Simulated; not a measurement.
Working through a charge-density difference against the sublattices of Hf₂CN, space group R-3m

Computed with an electronic-structure code, Python API.

Notebook, run cell by cell (the value of a cell's last expression is shown):

In [1]:
```python
import dft as az
import numpy as np
```

In [2]:
```python
XC = "pbesol"
VDW = "d3bj"
SIGMA = 0.05
ECUT = 460
KMESH = (8, 8, 8)
```

In [3]:
```python
VECTORS = np.array([
    [1.61768, 0.93397, 5.28269],
    [-1.61768, 0.93397, 5.28269],
    [0.0, -1.86793, 5.28269],
])
SITES = [
    ("Hf", (0.74864, 0.74864, 0.74864)),
    ("Hf", (0.25136, 0.25136, 0.25136)),
    ("C", (0.0, 0.0, 0.0)),
    ("N", (0.5, 0.5, 0.5)),
]
```

In [4]:
```python
def on_lattice(cell):
    crystal = az.Crystal(lattice=az.Lattice.of(cell))
    for symbol, position in SITES:
        crystal = crystal.atom(symbol, position)
    return crystal
```

In [5]:
```python
def solve(crystal):
    return (
        crystal.calculation()
        .functional(XC, dispersion=VDW)
        .occupations(az.OccupationsMethod.COLD, width=SIGMA)
        .basis(ECUT, grid_basis="typed")
        .kpoints(*KMESH)
        .density()
        .run(threads=1)
    )


whole = solve(on_lattice(VECTORS))
difference = whole.density().channels[0].density_e_per_ang3.copy()
binding = whole.report["free_energy_ev"]
for element in ["Hf", "C", "N"]:
    part = az.Crystal(lattice=az.Lattice.of(VECTORS))
    for symbol, position in SITES:
        if symbol == element:
            part = part.atom(symbol, position)
    alone = solve(part)
    difference -= alone.density().channels[0].density_e_per_ang3
    binding -= alone.report["free_energy_ev"]
    print(f"{element} sublattice: {alone.report['n_electrons']:g} electrons, {alone.report['n_iterations']} iterations")
```
```text
Hf sublattice: 52 electrons, 7 iterations
C sublattice: 4 electrons, 5 iterations
N sublattice: 5 electrons, 7 iterations
```

In [6]:
```python
voxel = abs(np.linalg.det(VECTORS)) / difference.size
print(f"energy of the crystal less its unpolarised sublattices: {binding / len(SITES):.4f} eV/atom")
print(f"net charge of the difference {difference.sum() * voxel:.5f} e, charge rearranged {0.5 * np.abs(difference).sum() * voxel:.3f} e")
print(f"extremes {difference.min():.4f} and {difference.max():.4f} e/A^3")
for (symbol, position) in SITES:
    index = tuple(int(round(p * n)) % n for p, n in zip(position, difference.shape))
    print(f"  change of the pseudo-density at the grid point nearest {symbol}: {difference[index]:+.4f} e/A^3")
```
```text
energy of the crystal less its unpolarised sublattices: -5.5500 eV/atom
net charge of the difference 0.00000 e, charge rearranged 1.137 e
extremes -0.1509 and 0.2795 e/A^3
  change of the pseudo-density at the grid point nearest Hf: -0.0896 e/A^3
  change of the pseudo-density at the grid point nearest Hf: -0.0896 e/A^3
  change of the pseudo-density at the grid point nearest C: +0.2795 e/A^3
  change of the pseudo-density at the grid point nearest N: -0.1509 e/A^3
```

Caveats:
- The run is spin-unpolarised.
- Dispersion corrections can be off by several per cent in the lattices of metals, and by several GPa in the pressure at a fixed cell.
- Spin-orbit coupling, which matters for elements this heavy, is left out.
- Grid values close to the nuclei reflect the PAW or pseudopotential construction, not the all-electron fields.
- This cell is a computed structure, which may not be the phase found in nature.
- Charge moved counts every rearrangement, bonding and polarisation too, and is no transfer between atoms; the bare sublattices are artificial references. Values near the nuclei depend on the potentials.
- Finished in 14 s on 1 thread of Arm Neoverse V1, on a shared host, peak memory 0.47 GiB.
